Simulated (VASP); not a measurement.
Runs of VASP 6.6.1 on YP. All rows change the cell; the cell of one of them follows. It takes space group I4/mmm (No. 139, tetragonal). Conventional cell: a = 3.558 Å, b = 3.558 Å, c = 5.670 Å, α = 90.00°, β = 90.00°, γ = 90.00°. Around Y (site symmetry 4/mmm) lie 6 P at 2.52 to 2.84 Å. Around P (site symmetry 4/mmm) lie 6 Y at 2.52 to 2.84 Å. 

| cell | gap on the mesh (eV) | pressure (GPa) |
| --- | --- | --- |
| engineering shear strain xy +0.0000, equal normal strain along x and y -0.1125 | none | (a) |
| engineering shear strain xy -0.0800, equal normal strain along x and y +0.1500 | none | -11.6 |
| engineering shear strain xy -0.0600, equal normal strain along x and y -0.0750 | none | 19.3 |
| engineering shear strain xy +0.0000, equal normal strain along x and y +0.1500 | none | -11.6 |

Alike in all rows: task single point; level PBE; potentials or basis VASP PAW PBE potentials, release 64 (Y_sv, P); no spin polarisation; k mesh 14 × 14 × 14; cutoff (eV) 520; smearing gaussian 0.15 eV.

Question: Fill in the values left out.

Answer: (a) 35.9.

Caveats: so large a pressure means that the cell lies far from this level's equilibrium, or that cutoff or potentials fall short (some runs).

A k mesh can miss the band edges, and the runs leave out spin-orbit coupling on Y.

A gap of «none» marks a metal or a gap under the smearing width.

Run times: 4 timed runs behind this (PBE single point; inputs of 2 atoms) needed 3.1 to 19 min of wall time each, on one MPI rank of AMD EPYC 7R43 (Zen 3). Launch command: `mpirun -np 1 vasp_std > vasp.out`. The hosts were shared, so the times are rough.
